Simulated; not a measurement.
YbAs under changes of volume

One of the cells (23.125 Å³/atom); the others are scaled copies at fixed shape and fractional positions:

```
Yb As
1.0
     0.00000    2.84900    2.84900
     2.84900    0.00000    2.84900
     2.84900    2.84900    0.00000
Yb As
1 1
Direct
  0.00000 0.00000 0.00000
  0.50000 0.50000 0.50000
```

- Program: an electronic-structure code
- Functional: PBE
- Potentials or basis: built-in PAW
- Cutoff: 420 eV (not typed: the program's choice for these potentials)
- k mesh: 8 × 8 × 8
- Occupations: fermi-dirac, width 0.05 eV
- Spin: collinear spin, ferromagnetic start
- Starting moments: [1.0, 0.0] μB

| volume (Å³/atom) | energy over the lowest point (meV/atom) | pressure (GPa) |
| --- | --- | --- |
| 21.737 | 66.28 | 8.7 |
| 22.200 | 43.97 | 6.9 |
| 22.662 | 26.75 | 5.2 |
| 23.125 | 14.16 | 3.7 |
| 23.587 | 5.76 | 2.3 |
| 24.050 | ? | ? |
| 24.512 | 0.00 | -0.1 |

Task: What does the run at 24.050 Å³/atom give?

Result: Energy over the lowest point 1.15 meV/atom; pressure 1.0 GPa.

Worked out: A Birch-Murnaghan fit of order 3 (a polynomial in V^(-2/3)) to the other rows has its minimum at 24.44 Å³/atom with B0 = V·E''(V) = 58 GPa and B' = 4.0. It gives 1.15 meV/atom at 24.050 Å³/atom, against the run's 1.15, and -dE/dV = 1.0 GPa, against 1.0.

Energies are extrapolated to zero smearing.

Caveats: without U or exact exchange the f levels are misplaced, which can close gaps and shift moments and volumes; the starting moments weren't kept.

Timing: 7 timed runs behind this (PBE single point; inputs of 2 atoms) needed 4.3 to 6.2 s of wall time each (median 5.5 s), on one thread of Intel Xeon at 2.3 GHz. Launch command: `dft run input.yaml --threads 1 --pin off --max-ram 3584MiB --backend cpu --events-out ev --progress --plain --runs-dir out`. The hosts were shared, so the times are rough. The program was a development build.
